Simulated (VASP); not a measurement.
# Mo3Se4: single point with PBE

The system is Mo3Se4.

```xyz
14
Lattice="4.7847 2.7625 3.7463 -4.7847 2.7625 3.7463 0.0000 -5.5249 3.7463" Properties=species:S:1:pos:R:3 pbc="T T T"
Mo   -1.0711   -1.2498    4.4145
Mo    1.5141   -0.1226    4.1851
Mo   -0.6522    1.3458    4.4200
Mo    0.9583    1.3097    6.8019
Mo   -1.5419    0.1432    6.9395
Mo    0.6374   -1.5079    6.6473
Se    1.1377   -2.7452    4.5352
Se    1.6945    2.3778    4.5442
Se   -2.9892    0.2924    4.7541
Se   -1.0732    2.7689    6.5526
Se   -1.7909   -2.3608    6.6664
Se    2.8149   -0.2202    6.4034
Se   -0.1982    0.0913    2.3109
Se    0.0251   -0.0509    8.9113
```

```json
{"Program": "VASP 6.6.1", "Task": "single point", "Functional": "PBE", "Potentials or basis": "VASP PAW PBE potentials, release 64 (Mo_sv, Se)", "Cutoff": "520 eV", "k mesh": "2 × 2 × 2", "Occupations": "fermi-dirac, width 0.1 eV", "Spin": "no spin polarisation"}
```

- Pressure: 1.0 GPa
- Largest force: 1.692 eV/Å
- Band gap on the k mesh: none (metal or under the smearing width)

Forces on the atoms (eV/Å):
```
Mo   1.287 -0.766 -0.387
Mo  -0.062 -0.963  1.307
Mo  -0.693  1.069  0.599
Mo  -0.784 -0.537  0.236
Mo   0.313  0.639 -1.475
Mo  -0.248  1.306  1.047
Se  -0.718  0.448  0.329
Se   0.306  0.176  0.200
Se  -0.308  0.386  0.321
Se  -0.819 -0.399 -0.374
Se   0.050 -0.148 -0.556
Se   1.175 -0.646 -0.131
Se   0.348 -0.644  0.113
Se   0.154  0.078 -1.231
```

Stress tensor (GPa, compression positive):
```
 4.07 -2.38  0.08
-2.38  1.60  1.33
 0.08  1.33 -2.56
```

Levels at points of the mesh, in eV from the Fermi level:
| k point | band 63 | band 64 | band 65 | band 66 | band 67 | band 68 | band 69 | band 70 |
| --- | --- | --- | --- | --- | --- | --- | --- | --- |
| (0.00, 0.00, 0.00) | -0.64 | -0.30 | -0.12 | -0.07 | 0.54 | 0.72 | 1.02 | 1.35 |
| (0.50, 0.00, 0.00) | -0.66 | -0.42 | -0.04 | 0.06 | 0.24 | 0.40 | 1.26 | 1.27 |
| (0.00, 0.50, 0.00) | -0.52 | -0.35 | -0.16 | -0.11 | -0.04 | 0.19 | 1.16 | 1.39 |
| (0.00, 0.00, 0.50) | -0.78 | -0.43 | -0.26 | -0.09 | 0.19 | 0.43 | 1.11 | 1.39 |
| (0.50, 0.50, 0.00) | -0.81 | -0.36 | -0.32 | -0.06 | 0.03 | 0.34 | 1.15 | 1.28 |
| (0.50, 0.00, 0.50) | -0.79 | -0.62 | -0.30 | -0.06 | 0.02 | 0.42 | 1.17 | 1.25 |
| (0.00, 0.50, 0.50) | -0.75 | -0.59 | -0.31 | -0.12 | 0.04 | 0.26 | 1.08 | 1.24 |
| (0.50, 0.50, 0.50) | -0.68 | -0.57 | -0.44 | -0.29 | -0.13 | -0.01 | 1.36 | 1.44 |

Wall time 3.5 min on 1 thread of Intel(R) Xeon(R) 6975P-C (Granite Rapids) (shared host), peak memory 0.42 GiB.

Caveat: the k mesh is coarse (spacing up to 0.47 Å⁻¹), so the values aren't converged; forces of over 1 eV/Å show positions far from the minimum, so gaps and moduli don't describe the material at rest.
